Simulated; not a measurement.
What moves the field gradients of K2Sn2O3?

Cell of run 1: a computed structure from the Materials Project (it need not be an observed phase), atoms as given.

```
K Sn O
1.0
    -4.17844    4.17844    4.17844
     4.17844   -4.17844    4.17844
     4.17844    4.17844   -4.17844
K Sn O
4 4 6
Cartesian
  2.0085 -2.0085 2.1699
  -2.0085 2.1699 2.0085
  2.1699 2.0085 -2.0085
  2.0085 2.0085 2.0085
  0.0356 0.0356 0.0356
  4.1428 0.0356 -0.0356
  -0.0356 4.1428 0.0356
  0.0356 -0.0356 4.1428
  -2.0892 4.0283 4.1784
  2.0892 0.1502 4.1784
  4.1784 2.0892 0.1502
  4.0283 4.1784 -2.0892
  0.1502 4.1784 2.0892
  4.1784 -2.0892 4.0283
```

Atom numbers follow the list; atoms alike are taken as one site, whose name carries the number of the first.

All runs are DFT with the program (plane waves and PAW, scalar-relativistic unless spin–orbit coupling is named, Γ-centred meshes, Fermi–Dirac smearing where given) in this cell.

Run 1: PBE, atoms as given; 420 eV, 4×4×4 k-points, smearing 0.02 eV.
Run 2: r2SCAN, atoms as given; 500 eV, 4×4×4 k-points, smearing 0.02 eV.
Run 3: LDA, atoms as given; 420 eV, 4×4×4 k-points, smearing 0.02 eV.

(1) What does each run give, and what moves the gradients most?

## Answers

(1) 

```
run   K V_zz (η)    Sn V_zz (η)   O V_zz (η)
  1  0.40 (0.00)   -20.4 (0.00)  9.20 (0.02)
  2  0.32 (0.00)   -21.8 (0.00)  9.25 (0.01)
  3  0.41 (0.00)  -19.71 (0.00)  8.94 (0.03)
```

V_zz in 10²¹ V/m². Against run 1, the gradient tensors on these sites move by at most 1.40 in run 2 (Sn), 0.65 in run 3 (Sn).

Without spin–orbit coupling (the program notes it for Sn) the gradients can shift by some per cent, and by up to a factor of two, as the program warns. With these PAW files V_zz is typically within 2 to 3 % of all-electron values, but misses above 10 % occur on Sn. In runs 1, 3 the atoms aren't at the calculated equilibrium (largest force 0.35, 0.34 eV/Å).

Cost: 3 timed runs behind this (inputs of 14 atoms) took 25 to 54 s of wall time each, on one thread of Arm Neoverse V2. Launch command: `dft run input.yaml --threads 1 --pin off --max-ram 2560MiB --backend cpu --events-out ev --progress --plain --runs-dir out`. The hosts were shared, and the program was a development build.
